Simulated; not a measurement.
## Does relaxation matter for the field gradients of AlH3 with oxygen replacing H?

Start: a supercell of AlH3 (space group Pnnm) built from a Materials Project structure (computed, not necessarily an observed phase), with all atoms left at the host's positions.

```cif
data_structure
_symmetry_space_group_name_H-M 'P 1'
_symmetry_Int_Tables_number 1
_cell_length_a 9.3229
_cell_length_b 7.8721
_cell_length_c 9.1003
_cell_angle_alpha 66.178
_cell_angle_beta 50.574
_cell_angle_gamma 63.248
_cell_volume 453.89
loop_
_atom_site_label
_atom_site_type_symbol
_atom_site_fract_x
_atom_site_fract_y
_atom_site_fract_z
_atom_site_occupancy
Al1 Al 0.10106 0.89894 0.81328 1
Al2 Al 0.60106 0.39894 0.31328 1
Al3 Al 0.89894 0.10106 0.18672 1
Al4 Al 0.39894 0.60106 0.68672 1
Al5 Al 0.43672 0.06328 0.14894 1
Al6 Al 0.93672 0.56328 0.64894 1
Al7 Al 0.00000 0.50000 0.00000 1
Al8 Al 0.50000 0.00000 0.50000 1
Al9 Al 0.06328 0.43672 0.35106 1
Al10 Al 0.56328 0.93672 0.85106 1
Al11 Al 0.25000 0.75000 0.25000 1
Al12 Al 0.75000 0.25000 0.75000 1
O13 O 0.04258 0.25577 0.04145 1
H14 H 0.54258 0.75577 0.54145 1
H15 H 0.76986 0.23014 0.36805 1
H16 H 0.26986 0.73014 0.86805 1
H17 H 0.48762 0.01238 0.31328 1
H18 H 0.98762 0.51238 0.81328 1
H19 H 0.25577 0.04258 0.66020 1
H20 H 0.75577 0.54258 0.16020 1
H21 H 0.06328 0.93672 0.23762 1
H22 H 0.56328 0.43672 0.73762 1
H23 H 0.38195 0.11805 0.98014 1
H24 H 0.88195 0.61805 0.48014 1
H25 H 0.29145 0.91020 0.29258 1
H26 H 0.79145 0.41020 0.79258 1
H27 H 0.11805 0.38195 0.51986 1
H28 H 0.61805 0.88195 0.01986 1
H29 H 0.01238 0.48762 0.18672 1
H30 H 0.51238 0.98762 0.68672 1
H31 H 0.00000 0.00000 0.00000 1
H32 H 0.50000 0.50000 0.50000 1
H33 H 0.23014 0.76986 0.63195 1
H34 H 0.73014 0.26986 0.13195 1
H35 H 0.93672 0.06328 0.76238 1
H36 H 0.43672 0.56328 0.26238 1
H37 H 0.91020 0.29145 0.50577 1
H38 H 0.41020 0.79145 0.00577 1
H39 H 0.58980 0.20855 0.99423 1
H40 H 0.08980 0.70855 0.49423 1
H41 H 0.45742 0.24423 0.45855 1
H42 H 0.95742 0.74423 0.95855 1
H43 H 0.20855 0.58980 0.20742 1
H44 H 0.70855 0.08980 0.70742 1
H45 H 0.24423 0.45742 0.83980 1
H46 H 0.74423 0.95742 0.33980 1
H47 H 0.25000 0.25000 0.25000 1
H48 H 0.75000 0.75000 0.75000 1
```

Atom numbers follow the list; atoms alike are taken as one site, whose name carries the number of the first.

The numbers come from a DFT calculation (PBE, plane waves and PAW, scalar-relativistic, 420 eV cutoff, Γ-centred 3×3×3 k-points, Fermi–Dirac smearing 0.01 eV, cell charge -1).

The largest force at the start is 0.88 eV/Å. Relaxing the ions at fixed cell moves them by 0.388 Å at most (atom 31, H) and 0.116 Å rms.

| site | atom | moved (Å) | first shell before | first shell after | V_zz before (10²¹ V/m²) | η before |
| --- | --- | --- | --- | --- | --- | --- |
| Al1 | 1 | 0.059 | 6 H at 1.67–1.75 Å | 6 H at 1.66–1.76 Å | -1.14 | 0.27 |
| Al3 | 3 | 0.044 | 5 H at 1.67–1.75 Å, 1 O at 1.72 Å | 5 H at 1.71–1.83 Å, 1 O at 1.72 Å | -3.10 | 0.31 |
| Al4 | 4 | 0.057 | 6 H at 1.67–1.75 Å | 6 H at 1.66–1.75 Å | 0.61 | 0.95 |
| Al6 | 6 | 0.030 | 6 H at 1.67–1.75 Å | 6 H at 1.65–1.76 Å | -0.98 | 0.77 |
| Al7 | 7 | 0.168 | 5 H at 1.71–1.74 Å, 1 O at 1.71 Å | 1 O at 1.72 Å, 5 H at 1.73–1.80 Å | -4.21 | 0.36 |
| Al9 | 9 | 0.048 | 6 H at 1.67–1.75 Å | 6 H at 1.68–1.77 Å | -0.88 | 0.90 |
| Al12 | 12 | 0.018 | 6 H at 1.71–1.74 Å | 6 H at 1.71–1.73 Å | 0.91 | 0.18 |
| O | 13 | 0.229 | 2 Al at 1.71–1.72 Å, angle 134° | 2 Al at 1.72 Å, angle 126° | 3.80 | 0.32 |
| H31 | 31 | 0.388 | 2 Al at 1.67 Å, angle 180° | 2 Al at 1.66–1.71 Å, angle 155° | 1.76 | 0.03 |
| H41 | 41 | 0.121 | 2 Al at 1.71–1.72 Å, angle 134° | 2 Al at 1.71–1.76 Å, angle 129° | 1.21 | 0.23 |
| H45 | 45 | 0.137 | 2 Al at 1.71–1.72 Å, angle 134° | 2 Al at 1.66–1.73 Å, angle 139° | 1.20 | 0.18 |

Question: What are V_zz and η after the relaxation?

Answer: 

```json
{"site": "Al1", "atom": "1", "V_zz after": "-1.01", "η after": "0.36", "change of V_zz": "+0.13"}
{"site": "Al3", "atom": "3", "V_zz after": "-3.48", "η after": "0.23", "change of V_zz": "-0.38"}
{"site": "Al4", "atom": "4", "V_zz after": "0.78", "η after": "0.29", "change of V_zz": "+0.17"}
{"site": "Al6", "atom": "6", "V_zz after": "-1.12", "η after": "0.34", "change of V_zz": "-0.14"}
{"site": "Al7", "atom": "7", "V_zz after": "-4.14", "η after": "0.35", "change of V_zz": "+0.07"}
{"site": "Al9", "atom": "9", "V_zz after": "0.77", "η after": "0.78", "change of V_zz": "–"}
{"site": "Al12", "atom": "12", "V_zz after": "0.68", "η after": "0.75", "change of V_zz": "-0.23"}
{"site": "O", "atom": "13", "V_zz after": "3.52", "η after": "0.65", "change of V_zz": "-0.28"}
{"site": "H31", "atom": "31", "V_zz after": "1.55", "η after": "0.05", "change of V_zz": "-0.21"}
{"site": "H41", "atom": "41", "V_zz after": "1.06", "η after": "0.30", "change of V_zz": "-0.15"}
{"site": "H45", "atom": "45", "V_zz after": "1.34", "η after": "0.16", "change of V_zz": "+0.14"}
```

The largest change of V_zz along a kept axis is on Al3, from -3.10 to -3.48. The whole tensor moves most on O, by 0.69 along its most changed direction. In per cent, |V_zz| changes by -25 to +29 on Al, -7 on O, -13 to +11 on H (all sites that start above 0.5, bar those whose gradient vanishes or changes sign or whose main axis turns by over 40°). Where |V_zz| stays above 0.1 and the axes keep their order, η moves most on Al12, from 0.18 to 0.75. On Al4 V_xx and V_yy change places (or their axes turn by over 50°), so the two values of η hide a larger change. On Al9 the largest principal value lies along another axis in the second run, so the two V_zz can't be compared directly. The table leaves out 37 of the 48 sites, with |V_zz| up to 1.76; their tensors move by 0.47 at most along any direction. The statements above cover all sites. The host's own positions weren't relaxed first, so part of the change far from the defect can be the host's relaxation.

The defect repeats with the cell of 48 atoms, so it feels its images: sites between two images don't show the values beside a lone defect, and zeros or small values of η there can come from the images' arrangement. Al and H carry a gradient in the pure host already, so the values there aren't the defect's effect alone. A uniform background compensates the cell's charge.
Before: The neighbours have not yet relaxed around the defect (largest force 0.88 eV/Å), so a real crystal will differ.

Cost: of two timed runs behind this (inputs of 48 atoms), the shorter took 3.1 min of wall time and the longer 13 min, on one thread of Intel Xeon at 2.5 GHz (Skylake/Cascade Lake). Launch command: `dft run input.yaml --threads 1 --pin off --max-ram 3072MiB --backend cpu --events-out ev --progress --plain --runs-dir out`. The machines were shared, so the times are rough. The program was a development build.
